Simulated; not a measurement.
# Nb (Im-3m): further runs

The runs below take Nb through relaxation of cell and atoms, single point, with RPBE, PBE.

Program: an electronic-structure code. These are calculated values, not measurements. Logs are shortened: lines on timing, memory, paths and dates and some standing lists are left out, and cuts for length are marked.

## 1. The crystal as given

Symmetry: Im-3m, No. 229, cubic system. Conventional cell: a = 3.328 Å, b = 3.328 Å, c = 3.328 Å, α = 90.00°, β = 90.00°, γ = 90.00°. Nb (site symmetry m-3m) has 8 Nb at 2.88 Å as nearest neighbours.

## 2. Relaxation of cell and atoms, RPBE

File input.yaml:

```yaml
crystal:
  lattice:
    - [-1.66395, 1.66395, 1.66395]
    - [1.66395, -1.66395, 1.66395]
    - [1.66395, 1.66395, -1.66395]
  atoms:
    - { symbol: Nb, position: [0.0, 0.0, 0.0] }
kpoints:
  mp_grid: { grid: [11, 11, 11] }
scf:
  occupations: { method: fermi_dirac, width: 0.05 }
hamiltonian:
  xc: rpbe
  pseudopotentials: { kind: all_electron, lapw: { basis_error: 0.001 } }
output:
  forces: true
  stress: true
relax:
  f_tol: 0.005
  max_steps: 60
  cell: {}
```

Potentials or basis: all-electron LAPW, scalar-relativistic.

Command:

```console
$ dft run input.yaml --threads 1 --pin off --max-ram 3072MiB --backend cpu --events-out ev --progress --plain --runs-dir out
```

What it wrote:

```text
Warning: RAYON_NUM_THREADS=1 ignored (pool sized by the plan → 1); use --threads N
The last accepted step is kept in <dir> (removed where the run ends without a failure and the disk answers)
LAPW: plane waves up to 7.799 Å⁻¹, error target 1.0e-3 eV per atom; small_component_spin mean_spin; Nb in spheres of 1.398 Å, 29 of its electrons in bands, Dirac shells [] (how accurate: hamiltonian.pseudopotentials.lapw.basis_error, Limitations)
Engine: dft, x86_64-unknown-linux-gnu
Pseudopotentials: kind: all_electron
Pseudopotential: Nb, LAPW, valence charge 29, lapw/all_electron/scalar/gaussian/Nb, Koelling and Harmon's equation, gaussian nucleus
Functional definition: RPBE
  parameter kappa = 0.804
  parameter beta = 0.06672455060314922
  exchange = rpbe_x(kappa = kappa, mu = beta*pi^2/3)
  correlation = pbe_c(beta = beta)
Crystal: 1 atoms, lattice volume = 18.428 Å³
Basis set: ecut = 231.71440969872924 eV, 141 PW (Γ), exchange–correlation at level 2
Bands: 19, of which v1, the nominal top of the filled ones, is band 15 counted from 1 (14 counted from 0)
Symmetry: 48 space group operations
Space group: Im-3m (ITA 229), of the structure as read, at distance tolerance 2.6e-5 Å
k-points: 56 of 1331
Non-local potential: Nb, projectors of the file, none
Initial density: superposition of atomic densities (chi_scale 0.1, normalization cell)
Initial wavefunctions: plane waves of lowest kinetic energy (no species holds an atomic orbital)
Functional: x = rpbe, c = pbe(β = 0.06672455060314922)
iter 1 solved again at ethr=1.10e-3 eV; its pass at ethr=1.00e-1 eV (dr2=3.20e-1 eV) is discarded
SCF iter   1: F=—  HF=-103953.068260 eV  |F-HF|=—  |Δ(HF+E_count)|=         —  Δρ=4.77e-2  dr2=3.21e-1  ethr=1.10e-3  ⟨swp⟩=2.2  Hψ=6494  notcnv=0
preconditioner: auto → Kerker (q_TF=auto, 2.942 Å⁻¹)  [metal: Δε(μ)=0.109 eV  Ē_g=7.718 eV  σ=0.050 eV  W_gap=0.50  n_scr=12 (ndim 8)  ℏωp=19.3 eV  f_vac=0.000  D(μ)=0.96/eV (n_scr^D=12)]
SCF iter   2: F=—  HF=-103952.639749 eV  |F-HF|=—  |Δ(HF+E_count)|=   4.29e-1  Δρ=2.30e-2  dr2=8.64e-2  ethr=1.10e-3  ⟨swp⟩=2.1  Hψ=3291  notcnv=0
SCF iter   3: F=—  HF=-103952.617178 eV  |F-HF|=—  |Δ(HF+E_count)|=   2.26e-2  Δρ=1.24e-2  dr2=2.93e-2  ethr=2.98e-4  ⟨swp⟩=2.0  Hψ=2952  notcnv=0
SCF iter   4: F=—  HF=-103952.617559 eV  |F-HF|=—  |Δ(HF+E_count)|=         —  Δρ=4.57e-3  dr2=4.74e-3  ethr=1.01e-4  ⟨swp⟩=2.0  Hψ=2970  notcnv=0
the basis was enlarged: its passes take 229.7 KiB over the memory plan, 1 of 1 planned eigensolver slots
iter 5 solved again at ethr=8.19e-7 eV; its pass at ethr=1.63e-5 eV (dr2=2.37e-4 eV) is discarded
SCF iter   5: F=—  HF=-103952.618187 eV  |F-HF|=—  |Δ(HF+E_count)|=   6.29e-4  Δρ=1.13e-3  dr2=2.37e-4  ethr=8.19e-7  ⟨swp⟩=2.0  Hψ=5180  notcnv=0
SCF iter   6: F=—  HF=-103952.618183 eV  |F-HF|=—  |Δ(HF+E_count)|=   3.87e-6  Δρ=2.61e-4  dr2=7.37e-6  ethr=8.17e-7  ⟨swp⟩=2.0  Hψ=3066  notcnv=0
SCF iter   7: F=-103952.618184 eV  HF=-103952.618184 eV  |F-HF|=2.37e-8  |Δ(HF+E_count)|=   1.23e-6  Δρ=2.12e-5  dr2=3.38e-8  ethr=2.54e-8  ⟨swp⟩=2.0  Hψ=3066  notcnv=0
SCF 1 converged in 7 iterations: F = -103952.618184 eV  dr2 = 3.38e-8
relax step   1: F+E_penalty+E_count = -103952.61818445 eV  Δ(F+E_penalty+E_count) = +0.000e0 eV  max|allowed force component| = 0.000e0 eV/Å  Δτ_max = 0.0000 Å  P = +0.825 GPa  Ω = 18.428 Å³  (7 SCF iters, accepted)
Crystal: 1 atoms, lattice volume = 18.731 Å³
Basis set: ecut = 229.21283558566046 eV, 141 PW (Γ), exchange–correlation at level 2
Initial density: handed on by an earlier stage of this run
Initial wavefunctions: those handed on with the density
iter 1 solved again at ethr=4.89e-8 eV; its pass at ethr=1.00e-1 eV (dr2=1.42e-5 eV) is discarded
SCF iter   1: F=—  HF=-103952.617324 eV  |F-HF|=—  |Δ(HF+E_count)|=         —  Δρ=4.95e-4  dr2=3.71e-5  ethr=4.89e-8  ⟨swp⟩=4.8  Hψ=5750  notcnv=0
preconditioner: auto → Kerker (q_TF=auto, 2.934 Å⁻¹)  [metal: Δε(μ)=0.021 eV  Ē_g=7.324 eV  σ=0.050 eV  W_gap=0.10  n_scr=12 (ndim 8)  ℏωp=19.2 eV  f_vac=0.000  D(μ)=1.72/eV (n_scr^D=18)]
SCF iter   2: F=—  HF=-103952.617195 eV  |F-HF|=—  |Δ(HF+E_count)|=   1.28e-4  Δρ=1.37e-4  dr2=3.62e-6  ethr=4.89e-8  ⟨swp⟩=3.0  Hψ=3204  notcnv=0
SCF iter   3: F=—  HF=-103952.617191 eV  |F-HF|=—  |Δ(HF+E_count)|=   4.16e-6  Δρ=7.04e-5  dr2=1.07e-6  ethr=1.25e-8  ⟨swp⟩=2.0  Hψ=3066  notcnv=0
SCF iter   4: F=—  HF=-103952.617191 eV  |F-HF|=—  |Δ(HF+E_count)|=   2.73e-7  Δρ=3.37e-5  dr2=2.62e-7  ethr=3.70e-9  ⟨swp⟩=2.0  Hψ=3066  notcnv=0
SCF iter   5: F=-103952.617191 eV  HF=-103952.617191 eV  |F-HF|=2.12e-9  |Δ(HF+E_count)|=   1.79e-8  Δρ=1.13e-5  dr2=3.02e-8  ethr=9.04e-10  ⟨swp⟩=2.0  Hψ=3066  notcnv=0
SCF 2 converged in 5 iterations: F = -103952.617191 eV  dr2 = 3.02e-8
relax step   2: F+E_penalty+E_count = -103952.61719107 eV  Δ(F+E_penalty+E_count) = +9.934e-4 eV  max|allowed force component| = 0.000e0 eV/Å  Δτ_max = 0.0000 Å  P = -1.846 GPa  Ω = 18.731 Å³  (5 SCF iters, rejected (line search))
Crystal: 1 atoms, lattice volume = 18.521 Å³
Basis set: ecut = 230.94306424929366 eV, 141 PW (Γ), exchange–correlation at level 2
iter 1 solved again at ethr=1.40e-8 eV; its pass at ethr=1.00e-1 eV (dr2=4.05e-6 eV) is discarded
SCF iter   1: F=—  HF=-103952.618483 eV  |F-HF|=—  |Δ(HF+E_count)|=         —  Δρ=3.41e-4  dr2=1.72e-5  ethr=1.40e-8  ⟨swp⟩=4.8  Hψ=5786  notcnv=0
eigensolver tolerance schedule calibrated: the retry pair's looser diagonalisation under-reported the residual by θ = 0.77 (0.11/decade); ethr = c·dr2/N_el runs at the constant in force after the calibration composes with the one it found (an armed cap, an earlier calibration), c = 8.0e-2
preconditioner: auto → Kerker (q_TF=auto, 2.940 Å⁻¹)  [metal: Δε(μ)=0.059 eV  Ē_g=7.409 eV  σ=0.050 eV  W_gap=0.27  n_scr=12 (ndim 8)  ℏωp=19.3 eV  f_vac=0.000  D(μ)=1.76/eV (n_scr^D=18)]
SCF iter   2: F=—  HF=-103952.618421 eV  |F-HF|=—  |Δ(HF+E_count)|=   6.25e-5  Δρ=9.10e-5  dr2=1.57e-6  ethr=1.40e-8  ⟨swp⟩=3.0  Hψ=3216  notcnv=0
SCF iter   3: F=—  HF=-103952.618419 eV  |F-HF|=—  |Δ(HF+E_count)|=   1.98e-6  Δρ=4.56e-5  dr2=4.47e-7  ethr=4.34e-9  ⟨swp⟩=2.0  Hψ=3066  notcnv=0
SCF iter   4: F=—  HF=-103952.618419 eV  |F-HF|=—  |Δ(HF+E_count)|=   1.31e-7  Δρ=2.21e-5  dr2=1.10e-7  ethr=1.24e-9  ⟨swp⟩=2.0  Hψ=3066  notcnv=0
SCF iter   5: F=-103952.618419 eV  HF=-103952.618419 eV  |F-HF|=7.13e-10  |Δ(HF+E_count)|=   6.26e-9  Δρ=7.60e-6  dr2=1.34e-8  ethr=3.04e-10  ⟨swp⟩=2.0  Hψ=3066  notcnv=0
SCF 3 converged in 5 iterations: F = -103952.618419 eV  dr2 = 1.34e-8
relax step   3: F+E_penalty+E_count = -103952.61841858 eV  Δ(F+E_penalty+E_count) = -2.341e-4 eV  max|allowed force component| = 0.000e0 eV/Å  Δτ_max = 0.0000 Å  P = -0.011 GPa  Ω = 18.521 Å³  (5 SCF iters, accepted)
iter 1 solved again at ethr=5.24e-12 eV; its pass at ethr=1.00e-1 eV (dr2=1.52e-9 eV) is discarded
SCF iter   1: F=—  HF=-103952.618418 eV  |F-HF|=—  |Δ(HF+E_count)|=         —  Δρ=4.18e-6  dr2=2.67e-9  ethr=5.74e-12 (applied; sched 5.24e-12)  ⟨swp⟩=8.0  Hψ=7817  notcnv=0  reapply=29
preconditioner: auto → Kerker (q_TF=auto, 2.940 Å⁻¹)  [metal: Δε(μ)=0.059 eV  Ē_g=7.413 eV  σ=0.050 eV  W_gap=0.27  n_scr=12 (ndim 8)  ℏωp=19.3 eV  f_vac=0.000  D(μ)=1.75/eV (n_scr^D=18)]
SCF iter   2: F=-103952.618418 eV  HF=-103952.618418 eV  |F-HF|=6.69e-10  |Δ(HF+E_count)|=   3.80e-8  Δρ=2.75e-6  dr2=1.30e-9  ethr=5.24e-12  ⟨swp⟩=3.0  Hψ=3388  notcnv=0
SCF 4 converged in 2 iterations: F = -103952.618418 eV  dr2 = 1.30e-9
relax step   4: F+E_penalty+E_count = -103952.61841847 eV  Δ(F+E_penalty+E_count) = +1.079e-7 eV  max|allowed force component| = 0.000e0 eV/Å  Δτ_max = 0.0000 Å  P = -0.011 GPa  Ω = 18.521 Å³  stress off target by 1.09e-2 GPa  SCF on the basis re-selected at this cell (its energy is not comparable with the rows above)  (2 SCF iters)
basis re-selected at this cell: Δ(F+E_penalty+E_count) = +1.079e-7 eV, ΔP = +0.000 GPa vs the last step (what re-selecting the basis moved, after the strain that the cell walked since its last selection, with what the two solves' SCF thresholds leave and, on support functions, any second-order correction that the steps lacked; it is no measure of the basis error at this ecutwfc). This SCF's stress stands 1.09e-2 GPa from its target on what of the cell is left free (relax.cell.stress_tol is 5.00e-2 GPa) and its largest allowed force component is 0.00e0 eV/Å (relax.f_tol is 5.00e-3 eV/Å): within both
SCF converged after 2 iterations
Free energy (F): -103952.618418 eV
Harris-Foulkes:  -103952.618418 eV  (|F-HF|=6.69e-10)
Internal energy: -103952.603853 eV  (E = F + TS)
E sigma→0 (E₀):  -103952.611136 eV
Entropy (-TS):   -0.014566 eV (-14.566 meV/atom)
Fermi energy:    19.344605 eV
--- Per-component energies (eV) ---
  E_band       = -3713.718672
  E_kinetic    = 107548.297872
  E_xc         = -3246.839003
  E_electrostatic = -208254.062722  (all electrons and nuclei)
  E_smearing   = -0.014566  (= −TS)
  E_closure    = 0.000000  (closes the sum)
  E_atoms      = -103942.961640  (free atoms, spherical and without spin; not in F)
  Σ components = -103952.618418   (vs F -103952.618418, Δ=0.00e0)
  Basis errors (estimates in eV, not in F): energy 2.4e-4 per atom: plane waves 1.9e-4 (1.1e-4 summed), levels above the bands 1.6e-84, relativity 6.1e-8, radial functions 4.6e-5, core shells 2.2e-7; eigenvalues (radial functions only) 1.8e-6; not estimated: angular momenta, meshes, grids; target (lapw.basis_error) 1.0e-3; muffin-tin radii Nb 1.400 Å
--- Forces (eV/Å), atoms counted from 1 ---
  atom   1  Nb    -0.00000000     0.00000000     0.00000000
  max |Σ_I F_I| component: 1.25e-30 eV/Å
--- Stress (GPa, compression-positive) ---
       -0.010908       0.000000       0.000000
        0.000000      -0.010908      -0.000000
        0.000000      -0.000000      -0.010908
  P = ⅓ Tr σ = -0.0109 GPa (-0.109 kbar)
--- Relaxed structure (3 steps of the walk, 2 accepted, 1 SCFs on fresh bases) ---
  F+E_penalty+E_count = -103952.61841847 eV   max|allowed force component| = 0.000e0 eV/Å   (the final SCF, on the basis selected at the relaxed cell)
  cell:  # Å, volume = 18.5205 Å³
    - [-1.6667264643004835, 1.6667264643004835, 1.6667264643004835]
    - [1.6667264643004835, -1.6667264643004835, 1.6667264643004835]
    - [1.6667264643004835, 1.6667264643004835, -1.6667264643004835]
  atoms:
    - { symbol: Nb, position: [0.0, 0.0, 0.0] }
```

Run time: 26 s. Hardware: 1 thread of Intel Xeon at 2.50GHz (Skylake/Cascade Lake), shared host; peak memory 0.29 GiB.

Results:

- Free energy: -103952.6184 eV
- Relaxed volume: 18.52 Å³/atom
- Relaxed cell: a = 2.887 Å, b = 2.887 Å, c = 2.887 Å, α = 109.47°, β = 109.47°, γ = 109.47°
- Space group after relaxing (to 0.05 Å): Im-3m (No. 229)
- Energy gained by relaxing: 0.2 meV/atom
- Ionic steps: 3
- Pressure after relaxing: 0.0 GPa

Step by step:
```
step  energy change (eV)  largest force (eV/Å)  volume (Å³)
   1              0.0000                0.0000        18.43
   2             -0.0002                0.0000        18.52
   3             -0.0002                0.0000        18.52
```

Final structure:
```xyz
1
Lattice="-1.6667 1.6667 1.6667 1.6667 -1.6667 1.6667 1.6667 1.6667 -1.6667" Properties=species:S:1:pos:R:3 pbc="T T T"
Nb    0.0000    0.0000    0.0000
```

RPBE and its kin give volumes clearly too large for solids. Zero-point motion and thermal expansion aren't in these numbers.

(Part 1 of 2 ends here.)
